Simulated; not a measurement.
Wanted: the native input for a run.

```yaml
Task: relaxation of cell and atoms
Functional: RPBE
Potentials_or_basis: built-in PAW
Cutoff: "420 eV (not typed: the program's choice for these potentials)"
k_mesh: 8 × 8 × 5
Occupations: fermi-dirac, width 0.05 eV
Spin: no spin polarisation
```

The system is ZrSe2.

```
Zr Se
1.0
     3.79800    0.00000    0.00000
    -1.89900    3.28916    0.00000
     0.00000    0.00000    6.19200
Zr Se
1 2
Direct
  0.00000 0.00000 0.00000
  0.66667 0.33333 0.75000
  0.33333 0.66667 0.25000
```

One way to write it, as run:

input.yaml

```yaml
crystal:
  lattice:
    - [3.798, 0.0, 0.0]
    - [-1.899, 3.2891644836, 0.0]
    - [0.0, 0.0, 6.192]
  atoms:
    - { symbol: Zr, position: [0.0, 0.0, 0.0] }
    - { symbol: Se, position: [0.6666666667, 0.3333333333, 0.75] }
    - { symbol: Se, position: [0.3333333333, 0.6666666667, 0.25] }
hamiltonian:
  xc: rpbe
  pseudopotentials: { kind: paw }
kpoints:
  mp_grid: { grid: [8, 8, 5] }
scf:
  occupations: { method: fermi_dirac, width: 0.05 }
output:
  forces: true
  stress: true
  write_density: true
  write_potential: true
  elf: true
  volumetric_format: npy
relax:
  f_tol: 0.01
  max_steps: 40
  cell: { stress_tol: 0.05 }
```

Potentials or basis: built-in PAW.

Command:

```sh
$ dft run input.yaml --threads 2 --pin off --max-ram 5120MiB --backend cpu --events-out ev --progress --plain --runs-dir out
```

Results of the run:

| Item | Value |
| --- | --- |
| Relaxed volume | 34.49 Å³/atom |
| Relaxed cell | a = 3.840 Å, b = 3.840 Å, c = 8.104 Å, α = 90.00°, β = 90.00°, γ = 120.00° |
| Space group after relaxing (to 0.05 Å) | P-3m1 (No. 164) |
| Energy gained by relaxing | 51.5 meV/atom |
| Ionic steps | 14 |
| Pressure after relaxing | 0.0 GPa |
| Band gap on the k mesh | 0.60 eV, indirect (least direct gap 1.18 eV) |

Caveat: the volume moved by over 15 %; odd divisions of the mesh miss points on the zone boundary, where band edges often lie, so the gap on the mesh can be too wide; the plane-wave basis is chosen anew once the cell has moved, so the energies of steps on either side of that aren't comparable; this functional lacks dispersion, which binds the layers, so the pressure and a relaxed spacing across them are unreliable, and here the layers came unbound; the volume moved by +34 % from the deposited cell, more than functionals usually miss; the PAW data sets come from PBE, with cores solved anew for the run's functional, which leaves a small shift of forces and pressure.

It took 35 s on 2 threads of Intel(R) Xeon(R) CPU @ 2.60GHz (Ice Lake), on a shared host, peak memory 0.52 GiB.
